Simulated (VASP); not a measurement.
# TiS (P-6m2) in VASP: further runs

Runs on TiS. Level: PBE0(alpha). Tasks: single point.

Program: VASP 6.6.1. These are calculated values, not measurements. Logs are shortened: lines on timing, memory, paths and dates and some standing lists are left out, and cuts for length are marked.

### 1 The crystal as given

Symmetry: P-6m2, No. 187, hexagonal system. Conventional cell: a = 3.267 Å, b = 3.267 Å, c = 3.217 Å, α = 90.00°, β = 90.00°, γ = 120.00°. Ti (site symmetry -6m2) is surrounded by 6 S at 2.48 Å. S (site symmetry -6m2) is surrounded by 6 Ti at 2.48 Å.

The cell comes from a database or a generator and needn't be the stable form of this composition.

### 2 Single point, PBE0(alpha)

File POSCAR:

```
TiS
1.0
    3.2671707815      0.0000000000      0.0000000000
   -1.6335853908      2.8294528953      0.0000000000
    0.0000000000      0.0000000000      3.2170621100
Ti S
1 1
Direct
    0.6666666667      0.3333333333      0.0000000000
    0.0000000000      0.0000000000      0.5000000000
```

File INCAR.step1:

```
SYSTEM = TiS
PREC = Accurate
ENCUT = 520
EDIFF = 1E-5
ISMEAR = -1
SIGMA = 0.05
LREAL = .FALSE.
LASPH = .TRUE.
NELM = 60
ALGO = Normal
ISIF = 2
LWAVE = .TRUE.
LCHARG = .FALSE.
NBANDS = 16
GGA = PE
```

File INCAR.step2:

```
SYSTEM = TiS
PREC = Accurate
ENCUT = 520
EDIFF = 1E-6
ISMEAR = -1
SIGMA = 0.05
LREAL = .FALSE.
LASPH = .TRUE.
NELM = 60
ALGO = Normal
ISIF = 2
LWAVE = .FALSE.
LCHARG = .FALSE.
GGA = PE
LHFCALC = .TRUE.
AEXX = 0.25
PRECFOCK = Fast
HFRCUT = -1
NBANDS = 16
ISTART = 1
```

File KPOINTS:

```
Automatic mesh
0
G
  5 5 4
  0 0 0
```

Potentials or basis: VASP PAW PBE potentials, release 64 (Ti_sv, S).

Run with:

```bash
$ cat potpaw_PBE.64/Ti_sv/POTCAR potpaw_PBE.64/S/POTCAR > POTCAR
$ cp INCAR.step1 INCAR
$ mpirun -np 1 vasp_std > vasp.out
$ cp INCAR.step2 INCAR
$ mpirun -np 1 vasp_std > vasp.out
```

OUTCAR:

```text
SYSTEM = TiS
   PREC = Accurate
   ENCUT = 520
   EDIFF = 1E-6
   ISMEAR = -1
   LREAL = .FALSE.
   LASPH = .TRUE.
   NELM = 60
   ISIF = 2
   GGA = PE
   LHFCALC = .TRUE.
   AEXX = 0.25
   PRECFOCK = Fast
   ISTART = 1

 ion  position               nearest neighbor table
   1  0.667  0.333  0.000-   2 2.48   2 2.48   2 2.48   2 2.48   2 2.48   2 2.48
   2  0.000  0.000  0.500-   1 2.48   1 2.48   1 2.48   1 2.48   1 2.48   1 2.48

  LATTYP: Found a hexagonal cell.
 ALAT       =     3.2671707815
 C/A-ratio  =     0.9846629776

  Lattice vectors:

 A1 = (   3.2671707815,   0.0000000000,   0.0000000000)
 A2 = (  -1.6335853908,   2.8294528953,   0.0000000000)
 A3 = (   0.0000000000,   0.0000000000,   3.2170621100)

Analysis of symmetry for initial positions (statically):
=====================================================================
 Subroutine PRICEL returns:
 Original cell was already a primitive cell.

 Routine SETGRP: Setting up the symmetry group for a
 hexagonal supercell.

 Subroutine GETGRP returns: Found 12 space group operations
 (whereof 12 operations were pure point group operations)
 out of a pool of 24 trial point group operations.

The static configuration has the point symmetry D_3h.

Analysis of symmetry for dynamics (positions and initial velocities):
=====================================================================
 Subroutine PRICEL returns:
 Original cell was already a primitive cell.

 Routine SETGRP: Setting up the symmetry group for a
 hexagonal supercell.

 Subroutine GETGRP returns: Found 12 space group operations
 (whereof 12 operations were pure point group operations)
 out of a pool of 24 trial point group operations.

The dynamic configuration has the point symmetry D_3h.

 Subroutine INISYM returns: Found 12 space group operations
 (whereof 12 operations are pure point group operations),
 and found     1 'primitive' translations

----------------------------------------------------------------------------------------

                                     Primitive cell

  volume of cell :      29.7395

  direct lattice vectors                    reciprocal lattice vectors
     3.267170781  0.000000000  0.000000000     0.306075215  0.176712608  0.000000000
[... 80 lines left out ...]
   IBRION =     -1    ionic relax: 0-MD 1-quasi-New 2-CG
   NFREE  =      0    steps in history (QN), initial steepest desc. (CG)
   ISIF   =      2    stress and relaxation
   ISYM   =      3    0-nonsym 1-usesym 2-fastsym
   POTIM  = 0.5000    time-step for ionic-motion
   TEBEG  =    0.0;   TEEND  =   0.0 temperature during run
   PSTRESS=    0.0 pullay stress
   NELECT =      18.0000    total number of electrons
   NUPDOWN=      -1.0000    fix difference up-down
   EMIN   =  10.00;   EMAX   =-10.00  energy-range for DOS
   EFERMI =   0.00;   METHOD = LEGACY
   ISMEAR =    -1;   SIGMA  =   0.05  broadening in eV -4-tet -1-fermi 0-gaus
   EFERMI_NEDOS =   21; number of points for ismear=-14 and -15
   IALGO  =     38    algorithm
   IMIX   =      1    mixing-type and parameters
     AMIX     =   0.40;   BMIX     =  1.00
     AMIX_MAG =   1.60;   BMIX_MAG =  1.00
  volume/ion in A,a.u.               =      14.87       100.35
  Fermi-wavevector in a.u.,A,eV,Ry     =   1.384802  2.616897 26.091582  1.917677
  Thomas-Fermi vector in A             =   2.509272
   LORBIT       =      0    0 simple, 1 ext, 2 COOP (PROOUT), +10 PAW based schemes
   GGA     = PE    functional components
   LHFCALC =     T    Hartree Fock is set to
   PRECFOCK=fast      Normal, Fast or Accurate (Low or Medium for compatibility)
   ENCUT4O =  -1.0   cutoff for four orbital integrals eV
   NKREDX  =     1    reduce k-point grid by
   NKREDY  =     1    reduce k-point grid by
   NKREDZ  =     1    reduce k-point grid by
   AEXX    =    0.2500 exact exchange contribution
   HFSCREEN=    0.0000 screening length (either q_TF or 0.3 A-1)
   HFSCREENC=   0.0000 screening length for correlation (either q_TF or 0.3 A-1)
   ENCUTFOCK=  -1.0 apply spherical cutoff to Coloumb kernel
   IVDW    =     0    specifies the selected vdW correction
   LEPSILON=     F    determine dielectric tensor
   LRPA    =     F    only Hartree local field effects (RPA)
 non-spin polarized calculation
  energy-cutoff  :      520.00
  volume of cell :       29.74
 maximum number of plane-waves:       812
  NGX = 14; NGY = 14; NGZ = 14

 number of electron      17.9999995 magnetization

 Free energy of the ion-electron system (eV)
  ---------------------------------------------------
  ext. energy  EPLUGINS =         0.00000000
  ---------------------------------------------------
  free energy    TOTEN  =       -19.46632761 eV

  energy without entropy =      -19.46493402  energy(sigma->0) =      -19.46563082

 E-fermi :  10.0527     XC(G=0):  -9.2493

 val. band max:       10.0525874738   @ k =   0.0000   0.0000   0.2500
 cond. band min:      10.6966159359   @ k =   0.0000   0.0000   0.2500
 fundamental gap:      0.6440284621
 Fermi energy:        10.0526674791

 k-point     1 :       0.0000    0.0000    0.0000
  band No.  band energies     occupation
      1     -52.8073      2.00000
      2     -27.4646      2.00000
      3     -27.3005      2.00000
      4     -27.3005      2.00000
      5      -8.3081      2.00000
      6       5.6426      2.00000
[... 262 lines left out ...]
      3     -27.4743      2.00000
      4     -27.3779      2.00000
      5      -5.7600      2.00000
      6       2.1674      2.00000
[... 8 lines left out ...]
     15      16.4592      0.00000
     16      18.6811      0.00000

------------------------ aborting loop because EDIFF is reached ----------------------------------------

  FORCE on cell =-STRESS in cart. coord.  units (eV):
  Direction    XX          YY          ZZ          XY          YZ          ZX
  --------------------------------------------------------------------------------------
  -------------------------------------------------------------------------------------
  Total       -0.7672520     -0.7672520     -1.0328138      0.0000000      0.0000000      0.0000000
  in kB      -41.3347086    -41.3347086    -55.6415029      0.0000000      0.0000000      0.0000000
  external PRESSURE =     -46.1036400 kB  Pullay stress =       0.0000000 kB

 VOLUME and BASIS-vectors are now :
 -----------------------------------------------------------------------------
  energy-cutoff  :      520.00
  volume of cell :       29.74
      direct lattice vectors                 reciprocal lattice vectors
     3.267170781  0.000000000  0.000000000     0.306075215  0.176712608  0.000000000
    -1.633585391  2.829452895  0.000000000     0.000000000  0.353425216  0.000000000
     0.000000000  0.000000000  3.217062110     0.000000000  0.000000000  0.310842615

 POSITION                                       TOTAL-FORCE (eV/Angst)
 -----------------------------------------------------------------------------------
      1.63359      0.94315      0.00000        -0.000000      0.000000      0.000000
      0.00000      0.00000      1.60853         0.000000      0.000000      0.000000
 -----------------------------------------------------------------------------------
    total drift:                                0.000000      0.000006     -0.000000

  FREE ENERGIE OF THE ION-ELECTRON SYSTEM (eV)
  ---------------------------------------------------
  free  energy   TOTEN  =       -19.4663276109 eV

  energy  without entropy=      -19.4649340217  energy(sigma->0) =      -19.46563082
```

OUTCAR.step1:

```text
SYSTEM = TiS
   PREC = Accurate
   ENCUT = 520
   EDIFF = 1E-5
   ISMEAR = -1
   LREAL = .FALSE.
[... 496 lines left out ...]
      1.63359      0.94315      0.00000        -0.000000      0.000000      0.000000
      0.00000      0.00000      1.60853         0.000000     -0.000000      0.000000
 -----------------------------------------------------------------------------------
    total drift:                               -0.000000      0.000000      0.000000

  FREE ENERGIE OF THE ION-ELECTRON SYSTEM (eV)
  ---------------------------------------------------
  free  energy   TOTEN  =       -14.8976961921 eV

  energy  without entropy=      -14.8937811736  energy(sigma->0) =      -14.89573868
```

It took 4.2 min on 1 thread of AMD EPYC 9R45 (Zen 5), shared host; peak memory 0.11 GiB.

What came out:

* Free energy: -19.4663 eV
* Pressure: -4.6 GPa
* Band gap on the k mesh: none (metal or under the smearing width)

Levels at points of the mesh, in eV from the Fermi level:
| k point | band 5 | band 6 | band 7 | band 8 | band 9 | band 10 | band 11 | band 12 | band 13 | band 14 |
| --- | --- | --- | --- | --- | --- | --- | --- | --- | --- | --- |
| (0.00, 0.00, 0.00) | -18.36 | -4.41 | -4.41 | -3.96 | -3.20 | 2.22 | 2.22 | 3.35 | 3.35 | 4.49 |
| (0.00, 0.00, 0.50) | -16.78 | -9.81 | -3.66 | -3.66 | -0.39 | -0.39 | 2.25 | 2.66 | 2.66 | 7.29 |

Caveat: the k mesh is coarse (spacing up to 0.49 Å⁻¹), so the values aren't converged, least of all with exact exchange; the PAW data sets were made with another functional, which shifts forces and pressure a little.

### 3 Single point, PBE0(alpha)

POSCAR is that of step 2.

INCAR.step1 is that of step 2.

Changes to INCAR.step2 since step 2:

```diff
@@ -15,3 +15,3 @@
 LHFCALC = .TRUE.
-AEXX = 0.25
+AEXX = 0.3
 PRECFOCK = Fast
```

KPOINTS is that of step 2.

Potentials or basis: VASP PAW PBE potentials, release 64 (Ti_sv, S).

Run with:

```bash
$ cat potpaw_PBE.64/Ti_sv/POTCAR potpaw_PBE.64/S/POTCAR > POTCAR
$ cp INCAR.step1 INCAR
$ mpirun -np 1 vasp_std > vasp.out
$ cp INCAR.step2 INCAR
$ mpirun -np 1 vasp_std > vasp.out
```

Run time: 4.2 min. Hardware: 1 thread of AMD EPYC 9R45 (Zen 5), shared host; peak memory 0.11 GiB.

Results (log left out):

```yaml
Free_energy: -20.4056 eV
Pressure: -5.6 GPa
Band_gap_on_the_k_mesh: none (metal or under the smearing width)
```

Stress tensor (GPa, compression positive):
```
-5.02  0.00  0.00
 0.00 -5.02  0.00
 0.00  0.00 -6.63
```

Levels at points of the mesh, in eV from the Fermi level:
| k point | band 6 | band 7 | band 8 | band 9 | band 10 | band 11 | band 12 | band 13 |
| --- | --- | --- | --- | --- | --- | --- | --- | --- |
| (0.00, 0.00, 0.00) | -4.62 | -4.62 | -4.17 | -3.38 | 2.46 | 2.46 | 3.54 | 3.54 |
| (0.00, 0.00, 0.50) | -10.16 | -3.83 | -3.83 | -0.41 | -0.41 | 2.41 | 2.87 | 2.87 |

Caveat: the k mesh is coarse (spacing up to 0.49 Å⁻¹), so the values aren't converged, least of all with exact exchange; the PAW data sets were made with another functional, which shifts forces and pressure a little.

### 4 The reference run

An earlier run on the cell as given: functional PBE; potentials or basis VASP PAW PBE potentials, release 64 (Ti_sv, S); cutoff 520 eV; k mesh 9 × 9 × 8; occupations fermi-dirac, width 0.05 eV; no spin polarisation.

- Pressure: 0.3 GPa
- Band gap on the k mesh: none (metal or under the smearing width)

### 5 The runs side by side

| level | k mesh | share of exact exchange | grid for exact exchange (PRECFOCK) | exchange at q = 0 | mesh quality | gap on the mesh (eV) | pressure (GPa) |
| --- | --- | --- | --- | --- | --- | --- | --- |
| PBE0(alpha) | 5 × 5 × 4 | 0.25 | Fast | truncated | coarse | none | -4.6 |
| PBE0(alpha) | 5 × 5 × 4 | 0.3 | Fast | truncated | coarse | none | -5.6 |
| PBE | 9 × 9 × 8 | - | - | - | not flagged | none | 0.3 |

Alike in all rows: task single point; potentials or basis VASP PAW PBE potentials, release 64 (Ti_sv, S); no spin polarisation; cell as given; cutoff (eV) 520; smearing fermi-dirac 0.05 eV.

Caveats: some runs use coarse meshes; the PAW data sets were made with another functional, which shifts forces and pressure a little (some runs).

Absolute energies hang on the potentials; compare differences alone.
